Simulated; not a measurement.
Geometry optimisation: input, command and trajectory.

```yaml
crystal:
  lattice:
    - [4.5, 0.0, 0.0]
    - [0.0, 4.5, 0.0]
    - [0.0, 0.0, 11.08]
  atoms:
    - { symbol: Ca, position: [0.0, 0.5, 0.724] }
    - { symbol: Ca, position: [0.5, 0.0, 0.276] }
    - { symbol: Mn, position: [0.0, 0.0, 0.0], spin: 4.76 }
    - { symbol: Mn, position: [0.5, 0.5, 0.0], spin: 4.76 }
    - { symbol: Bi, position: [0.0, 0.0, 0.5] }
    - { symbol: Bi, position: [0.5, 0.5, 0.5] }
    - { symbol: Bi, position: [0.0, 0.5, 0.1615] }
    - { symbol: Bi, position: [0.5, 0.0, 0.8385] }
basis:
  ecutwfc: 500
kpoints:
  mp_grid: { grid: [8, 8, 4] }
hamiltonian:
  xc: r2scan
scf:
  occupations: { method: gaussian, width: 0.1 }
output:
  forces: true
  stress: true
  eigenvalues: true
  populations: true
  write_density: true
  write_potential: true
  elf: true
  volumetric_format: npy
magnetization:
  spin_polarized: true
relax:
  adjacent_minimum: "off"
  f_tol: 0.005
  max_steps: 80
  cell: { stress_tol: 0.05 }
```

```bash
dft run input.yaml --threads 2 --pin off --max-ram 5120MiB --backend cpu --events-out ev --progress --plain --runs-dir out
```

The calculation used DFT r2SCAN, scalar-relativistic, plane waves, PAW.

Of 5 frames 5 are shown, positions in Å and forces in eV/Å; the SCF threshold varies from step to step. Steps run on the plane waves of an earlier cell, with a Pulay correction in the pressure. The basis is chosen afresh for the last frame, the zero of the energies, and at times for earlier ones too; energy and pressure step there, also at an unchanged geometry.

```xyz
8
Lattice="4.5000 0.0000 0.0000 0.0000 4.5000 0.0000 0.0000 0.0000 11.0800" Properties=species:S:1:pos:R:3:forces:R:3 pbc="T T T" step=1 free_energy_over_end_meV_per_atom=4.43 pressure_GPa=1.08
Ca    0.0000    2.2500    8.0219    0.0000    0.0000    0.2659
Ca    2.2500    0.0000    3.0581    0.0000    0.0000   -0.2659
Mn    0.0000    0.0000    0.0000    0.0000    0.0000    0.0000
Mn    2.2500    2.2500    0.0000    0.0000    0.0000    0.0000
Bi    0.0000    0.0000    5.5400    0.0000    0.0000    0.0000
Bi    2.2500    2.2500    5.5400    0.0000    0.0000    0.0000
Bi    0.0000    2.2500    1.7894    0.0000    0.0000    0.1560
Bi    2.2500    0.0000    9.2906    0.0000    0.0000   -0.1560
8
Lattice="4.5338 0.0000 0.0000 0.0000 4.5338 0.0000 0.0000 0.0000 11.2392" Properties=species:S:1:pos:R:3:forces:R:3 pbc="T T T" step=2 free_energy_over_end_meV_per_atom=0.73 pressure_GPa=-0.45
Ca    0.0000    2.2669    8.2083    0.0000    0.0000   -0.0291
Ca    2.2669    0.0000    3.0309    0.0000    0.0000    0.0291
Mn    0.0000    0.0000    0.0000    0.0000    0.0000    0.0000
Mn    2.2669    2.2669    0.0000    0.0000    0.0000    0.0000
Bi    0.0000    0.0000    5.6196    0.0000    0.0000    0.0000
Bi    2.2669    2.2669    5.6196    0.0000    0.0000    0.0000
Bi    0.0000    2.2669    1.8226    0.0000    0.0000   -0.0212
Bi    2.2669    0.0000    9.4166    0.0000    0.0000    0.0212
8
Lattice="4.5148 0.0000 0.0000 0.0000 4.5148 0.0000 0.0000 0.0000 11.2397" Properties=species:S:1:pos:R:3:forces:R:3 pbc="T T T" step=3 free_energy_over_end_meV_per_atom=0.18 pressure_GPa=-0.03
Ca    0.0000    2.2574    8.2012    0.0000    0.0000   -0.0024
Ca    2.2574    0.0000    3.0385    0.0000    0.0000    0.0024
Mn    0.0000    0.0000    0.0000    0.0000    0.0000    0.0000
Mn    2.2574    2.2574    0.0000    0.0000    0.0000    0.0000
Bi    0.0000    0.0000    5.6198    0.0000    0.0000    0.0000
Bi    2.2574    2.2574    5.6198    0.0000    0.0000    0.0000
Bi    0.0000    2.2574    1.8239    0.0000    0.0000    0.0010
Bi    2.2574    0.0000    9.4158    0.0000    0.0000   -0.0010
8
Lattice="4.5118 0.0000 0.0000 0.0000 4.5118 0.0000 0.0000 0.0000 11.2473" Properties=species:S:1:pos:R:3:forces:R:3 pbc="T T T" step=4 free_energy_over_end_meV_per_atom=0.16 pressure_GPa=0.01
Ca    0.0000    2.2559    8.2059    0.0000    0.0000   -0.0017
Ca    2.2559    0.0000    3.0414    0.0000    0.0000    0.0017
Mn    0.0000    0.0000    0.0000    0.0000    0.0000    0.0000
Mn    2.2559    2.2559    0.0000    0.0000    0.0000    0.0000
Bi    0.0000    0.0000    5.6236    0.0000    0.0000    0.0000
Bi    2.2559    2.2559    5.6236    0.0000    0.0000    0.0000
Bi    0.0000    2.2559    1.8255    0.0000    0.0000   -0.0003
Bi    2.2559    0.0000    9.4218    0.0000    0.0000    0.0003
8
Lattice="4.5118 0.0000 0.0000 0.0000 4.5118 0.0000 0.0000 0.0000 11.2473" Properties=species:S:1:pos:R:3:forces:R:3 pbc="T T T" step=5 free_energy_over_end_meV_per_atom=0.00 pressure_GPa=0.01
Ca    0.0000    2.2559    8.2059    0.0000    0.0000   -0.0017
Ca    2.2559    0.0000    3.0414    0.0000    0.0000    0.0017
Mn    0.0000    0.0000    0.0000    0.0000    0.0000    0.0000
Mn    2.2559    2.2559    0.0000    0.0000    0.0000    0.0000
Bi    0.0000    0.0000    5.6236    0.0000    0.0000    0.0000
Bi    2.2559    2.2559    5.6236    0.0000    0.0000    0.0000
Bi    0.0000    2.2559    1.8255    0.0000    0.0000   -0.0002
Bi    2.2559    0.0000    9.4218    0.0000    0.0000    0.0002
```

Time: 11 min on 2 threads of Arm Neoverse V2, on a shared host, peak memory 1.9 GiB.

The state reached may not be the lowest one. Spin-orbit coupling is left out, which matters for the bands of heavy elements. The program reads another magnetic order as possibly lower. Only parallel moments were tried here.